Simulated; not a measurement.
# CaF₂ (P4/mmm), a vibration from a frozen displacement

All numbers below come from an electronic-structure code, DFT LDA, scalar-relativistic, plane waves, PAW. Cutoff 420 eV, Γ-centred 6×6×6 k-points, Gaussian smearing of 0.05 eV. No spin polarisation. Energies are free energies at this smearing, counted from the undisturbed cell; pressure is positive in compression.

Zero of the scan (relaxed at this level; this form isn't the usual structure):

```
Ca F
1.0
     0.00000    0.00000    5.83980
    -3.61978   -3.61978    2.91990
     3.61978   -3.61978    2.91990
Ca F
4 8
Cartesian
  0.0000 -3.6198 4.3798
  0.0000 -3.6198 7.2997
  0.0000 0.0000 1.4599
  0.0000 0.0000 4.3798
  0.0000 -5.4297 5.8398
  0.0000 -5.4297 8.7597
  0.0000 -1.8099 2.9199
  0.0000 -1.8099 5.8398
  -1.8099 -3.6198 5.8398
  -1.8099 -3.6198 2.9199
  1.8099 -3.6198 5.8398
  1.8099 -3.6198 2.9199
```

Atom 1 (Ca) is moved by x along the Cartesian unit vector (0.000, -0.778, 0.628); the cell and all other atoms stay fixed. The cell's volume is 153.04 Å³; the moved atoms weigh 40.078 u together and the others 272.221 u.

| x (Å) | ΔE (meV/cell) | total force on the moved atoms along the move (eV/Å) | pressure (GPa) |
| --- | --- | --- | --- |
| -0.1000 | 42.10 | 0.8533 | 0.1483 |
| -0.0600 | 15.02 | 0.5033 | 0.0619 |
| -0.0200 | 1.66 | 0.1663 | 0.0190 |
| 0.0000 | 0.00 | 0.0000 | 0.0136 |
| 0.0400 | 6.66 | -0.3337 | 0.0351 |
| 0.0800 | 26.81 | -0.6760 | 0.0996 |

What frequency belongs to this motion?

The force constant is k = −dF/dx = 8.325 eV/Å², from the parabola through x = -0.0200, 0 and 0.0400. In every cell the moved atoms swing against the rest, so the mass is μ = m₁m₂/(m₁ + m₂) = 34.935 u, and ν̃ = 521.5 cm⁻¹ × √(|k|/μ) = 255 cm⁻¹. The pattern needn't be a normal mode: ν̃² is then a weighted mean of the squared nonzero frequencies at the zone centre of this cell, taken without macroscopic field, so it lies between the lowest and the highest of them.

How far does the harmonic law reach?

At x = -0.100 Å, kx²/2 = 41.62 meV against the computed 42.10 meV (+1.1 %): the well is still close to harmonic there.

Cost: 6 runs of about 8.2 core-minutes in all, on AMD EPYC (Zen 3) (shared hosts).